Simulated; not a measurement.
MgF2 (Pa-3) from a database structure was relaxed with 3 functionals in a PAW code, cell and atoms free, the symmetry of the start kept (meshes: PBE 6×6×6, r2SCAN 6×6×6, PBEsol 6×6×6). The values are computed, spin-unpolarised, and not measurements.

The r2SCAN result:
```
Mg F
1.0
     4.93514    0.00000    0.00000
     0.00000    4.93514    0.00000
     0.00000    0.00000    4.93514
Mg F
4 8
Direct
  0.00000 0.50000 0.50000
  0.50000 0.50000 0.00000
  0.50000 0.00000 0.50000
  0.00000 0.00000 0.00000
  0.34101 0.15899 0.84101
  0.15899 0.84101 0.34101
  0.84101 0.34101 0.15899
  0.65899 0.65899 0.65899
  0.34101 0.34101 0.34101
  0.15899 0.65899 0.84101
  0.84101 0.15899 0.65899
  0.65899 0.84101 0.15899
```

Space group Pa-3 (No. 205), cubic; conventional cell a = 4.935 Å, 10.02 Å³ an atom. Mg is surrounded by 6 F at 2.02 Å; F is surrounded by 3 Mg at 2.02 Å.

Question: Order the functionals by the relaxed volume, smallest first.
A. PBE
B. r2SCAN
C. PBEsol

Answer: B (10.02 Å³/atom), C (10.13 Å³/atom), A (10.51 Å³/atom).

Question: How does the cell change with PBEsol?

Answer: a = 4.954 Å; the volume differs by +1.2 % from r2SCAN's. Mg has 6 F at 2.02 Å; F has 3 Mg at 2.02 Å.

Question: How does the cell change with PBE?

Answer: a = 5.015 Å; the volume differs by +4.9 % from r2SCAN's. Mg has 6 F at 2.05 Å; F has 3 Mg at 2.05 Å.

Question: Held at the r2SCAN cell, what mean stress does PBE find, and does its sign point to its own minimum?

Answer: Yes. PBE +5.44 GPa, and its relaxed volume is +4.9 % from r2SCAN's. Compression counts positive, so a positive stress asks for a larger cell.

Wall time of the runs with 12 atoms in the input: PBE band structure, 16 s; PBE relaxation, 17 s; r2SCAN relaxation, 23 s; PBEsol relaxation, 28 s. They ran on one NVIDIA H100 GPU, with 2 threads of AMD EPYC 7R13 (Zen 3). Each time covers all that its run computed. The hosts were shared, and the program was a development build.
